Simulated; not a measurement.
Set up this calculation, as the native input.

* Task: single point
* Functional: PBE
* Potentials or basis: built-in PAW
* Cutoff: 420 eV (not typed: the program's choice for these potentials)
* k mesh: 9 × 9 × 3
* Occupations: fermi-dirac, width 0.05 eV
* Spin: no spin polarisation

Crystal: TaS2.

```
Ta S
1.0
     3.33852    0.00000    0.00000
    -1.66926    2.89124    0.00000
     0.00000    0.00000   12.55107
Ta S
2 4
Direct
  0.00000 0.00000 0.75000
  0.00000 0.00000 0.25000
  0.33333 0.66667 0.37347
  0.66667 0.33333 0.87347
  0.66667 0.33333 0.62653
  0.33333 0.66667 0.12653
```

The cell is a database's computed one.

These files were run (other wordings do the same):

input.yaml

```yaml
crystal:
  lattice:
    - [3.3385202152, 0.0, 0.0]
    - [-1.6692601076, 2.8912433174, 0.0]
    - [0.0, 0.0, 12.55107349]
  atoms:
    - { symbol: Ta, position: [0.0, 0.0, 0.75] }
    - { symbol: Ta, position: [0.0, 0.0, 0.25] }
    - { symbol: S, position: [0.3333333333, 0.6666666667, 0.37346722] }
    - { symbol: S, position: [0.6666666667, 0.3333333333, 0.87346722] }
    - { symbol: S, position: [0.6666666667, 0.3333333333, 0.62653278] }
    - { symbol: S, position: [0.3333333333, 0.6666666667, 0.12653278] }
hamiltonian:
  xc: pbe
  pseudopotentials: { kind: paw }
kpoints:
  mp_grid: { grid: [9, 9, 3] }
scf:
  occupations: { method: fermi_dirac, width: 0.05 }
output:
  forces: true
  stress: true
  eigenvalues: true
  write_density: true
  write_potential: true
  elf: true
  volumetric_format: npy
```

Potentials or basis: built-in PAW.

Run with:

```console
$ dft run input.yaml --threads 2 --pin off --max-ram 5120MiB --backend cpu --events-out ev --progress --plain --runs-dir out
```

It gave:

The pressure is 1.4 GPa, the largest force is 0.197 eV/Å and the band gap on the k mesh is none (metal or under the smearing width).

Caveat: this functional lacks dispersion, which binds the layers, so the pressure and a relaxed spacing across them are unreliable.

Run time: 3.3 s on 2 threads of Arm Neoverse V1 (shared host), peak memory 0.41 GiB.
